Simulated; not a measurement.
CuNiAu: a run of the program with trial settings.

```yaml
crystal:
  lattice:
    - [2.7458229106, 0.0, 0.0]
    - [-1.3729114553, 2.3779523948, 0.0]
    - [0.0, 0.0, 6.3409791168]
  atoms:
    - { symbol: Cu, position: [0.0, 0.0, 0.350923] }
    - { symbol: Ni, position: [0.6666666667, 0.3333333333, 0.651221] }
    - { symbol: Au, position: [0.3333333333, 0.6666666667, 0.997856] }
basis:
  ecutwfc: 420
kpoints:
  mp_grid: { grid: [3, 3, 1] }
hamiltonian:
  xc: revpbe
  dispersion: d3bj
scf:
  occupations: { method: methfessel_paxton, width: 0.012 }
  mixing: { algorithm: msr1, ndim: 6 }
  initial_density: { chi_scale: 0, normalization: atom }
  convergence: { dr2_threshold: "1e-7 eV" }
  max_iter: 91
output:
  forces: true
  stress: true
  eigenvalues: true
```

Command:

```bash
dft run input.yaml --threads 1 --pin off --max-ram 1331MiB --backend cpu --events-out ev --progress --plain --runs-dir out
```

From the log (HF is the Harris–Foulkes energy, dr2 the density residual in eV):

```text
Warning: output.stress: scf.convergence.dr2_threshold = 1e-7 eV (the SCF's general default) is looser than the 3e-10 eV advised for a printed stress (1e-10 eV for each atom of the cell: 3). What an SCF threshold leaves in a stress goes as its square root …
Pseudopotential: Cu, paw, valence charge 19, recommended cutoff 420 eV (normal)
Pseudopotential: Ni, paw, valence charge 18, recommended cutoff 420 eV (normal)
Pseudopotential: Au, paw, valence charge 19, recommended cutoff 420 eV (normal)
Crystal: 3 atoms, lattice volume = 41.403 Å³
Basis set: ecut = 420 eV, 807 PW (Γ), exchange–correlation on 40×40×90 points (8 copies of the dense FFT grid, shifted against one another)
Bands: 34, of which v1, the nominal top of the filled ones, is band 28 counted from 1 (27 counted from 0)
Symmetry: 6 space group operations
Space group: P3m1 (ITA 156), of the structure as read, at distance tolerance 3.5e-5 Å
k-points: 3 of 9 (time reversal used)
PAW frozen core: Cu, regenerated for the run's functional, and the local potential with it (the file was generated under x = pbe(κ = 0.804, μ = 0.2195), c = pbe(β = 0.0667))
PAW frozen core: Ni, regenerated for the run's functional, and the local potential with it (the file was generated under x = pbe(κ = 0.804, μ = 0.2195), c = pbe(β = 0.0667))
PAW frozen core: Au, regenerated for the run's functional, and the local potential with it (the file was generated under x = pbe(κ = 0.804, μ = 0.2195), c = pbe(β = 0.0667))
Initial density: superposition of atomic densities
SCF iter   1: HF=-25640.023066 eV  Δρ=3.65e-1  dr2=5.72e1
SCF iter   2: HF=-25646.169298 eV  S|Δr|=    0.00e0  Δρ=5.60e-1  dr2=9.76e1
SCF iter   3: HF=-25636.140435 eV  S|Δr|=    0.00e0  Δρ=1.51e-1  dr2=5.80e0
SCF iter   4: HF=-25634.797337 eV  S|Δr|=    0.00e0  Δρ=4.82e-2  dr2=2.32e0
   ...
SCF iter  12: HF=-25634.400916 eV  S|Δr|=    0.00e0  Δρ=2.19e-4  dr2=1.28e-5
SCF iter  13: HF=-25634.400951 eV  S|Δr|=    0.00e0  Δρ=7.28e-5  dr2=1.70e-6
SCF iter  14: F=-25634.400950 eV  HF=-25634.400950 eV  S|Δr|=    0.00e0  Δρ=1.44e-5  dr2=7.49e-8
WARN: dispersion: an atom stands within reach of a switch of its C6 between two reference coordination numbers of its element: through that C6 alone …
SCF 1 converged in 14 iterations: F = -25634.400950 eV  dr2 = 7.49e-8
SCF converged after 14 iterations
Stability not checked: this state was not tested for a lower state beside it, because cold or Methfessel-Paxton smearing, or corrected tetrahedra, fill the levels in a way that the test cannot read (fill_not_monotonic; see scf.lower_state_search)
Free energy (F): -25634.400950 eV
E sigma→0 (E₀):  -25634.400950 eV
Fermi energy:    18.326030 eV
Step filling:    the computed levels leave a gap of 0.1653 eV = 13.8 smearing widths at the electron count; against every level under it full and every level over it empty, smearing changes F+E_penalty+E_count by +1.09e-20 meV and its σ→0 estimate by -2.51e-19 meV
--- Forces (eV/Å), atoms counted from 1 ---
  atom   1  Cu     0.00000000    -0.00000000    -0.18758620
  atom   2  Ni    -0.00000000     0.00000000     0.08990145
  atom   3  Au     0.00000000     0.00000000     0.09766525
--- Stress (GPa, compression-positive) ---
       -5.345352       0.000000       0.000000
        0.000000      -5.345352      -0.000000
        0.000000      -0.000000      -9.484364
  P = ⅓ Tr σ = -6.7250 GPa (-67.250 kbar)
```

The inputs are trials, many of them unsound on purpose. Their numbers show the effect of the settings and aren't properties of the material. Forces of this functional on these PAW sets can be off by 10 %.

Wall time of the runs with 3 atoms in the input: revPBE+D3(BJ) single point, 4.9 s; PBE single point, 5 s. They ran on one thread (processor not recorded). This isn't a like-for-like benchmark. The program was a development build.
